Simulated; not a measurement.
NaScO₂ (started from an entry of an open crystallographic database), relaxed with r2SCAN: space group R-3m (No. 166), trigonal; conventional cell a = 3.157 Å, c = 16.185 Å, 11.64 Å³ an atom. Na is surrounded by 6 O at 2.42 Å; Sc is surrounded by 6 O at 2.13 Å; O is surrounded by 3 Sc at 2.13 Å and 3 Na at 2.42 Å. The primitive cell holds 4 atoms in 46.55 Å³. The values are computed, spin-unpolarised, and not measurements.

Computed values: HSE06 (6×6×6) gives a least gap of 5.83 eV and a least direct gap of 6.55 eV. PBEsol's static dielectric constant, on its own cell and averaged over directions, is 15.9.

Question: What is the density?

Answer: The cell holds 1 Na, 1 Sc, 2 O: M = 1×22.990 + 1×44.956 + 2×15.999 = 99.94 u in V = 46.55 Å³. ρ = 1.66054 × M/V = 1.66054 × 99.94/46.55 = 3.565 g/cm³, for the static r2SCAN lattice.

Question: At what wavelength does absorption set in by HSE06, excitons left aside?

Answer: λ = 1239.84 eV nm/E: 213 nm for the least gap, where it needs phonons and is weak, and 189 nm for direct transitions. That lies in the ultraviolet, so by this gap the crystal is transparent to visible light.

Question: As a gate dielectric 4 nm thick, what equivalent oxide thickness and capacitance would it have, with 3.9 for amorphous SiO₂?

Answer: EOT = t × 3.9/κ = 4 × 3.9/15.9 = 0.98 nm; C/A = ε₀κ/t = 8.854 × 15.9/4 = 35.2 fF/µm². This takes the ideal crystal's mean κ, without interface layers; the tensor is anisotropic (7.9, 19.9, 19.9), so an oriented film differs.

Cost: 7 timed runs behind this took 3.7 s to 2.2 min of wall time each (median 13 s), on 2 threads (processor not recorded). Of these: PBE band structure (4 atoms), 4.2 s; PBE relaxation (4 atoms), 10 s; PBEsol relaxation (4 atoms), 13 s; r2SCAN relaxation (4 atoms), 15 s; HSE06 single point (4 atoms), 2.1 min; PBEsol phonon run, 2.2 min. Each time covers all that its run computed. The program was a development build.
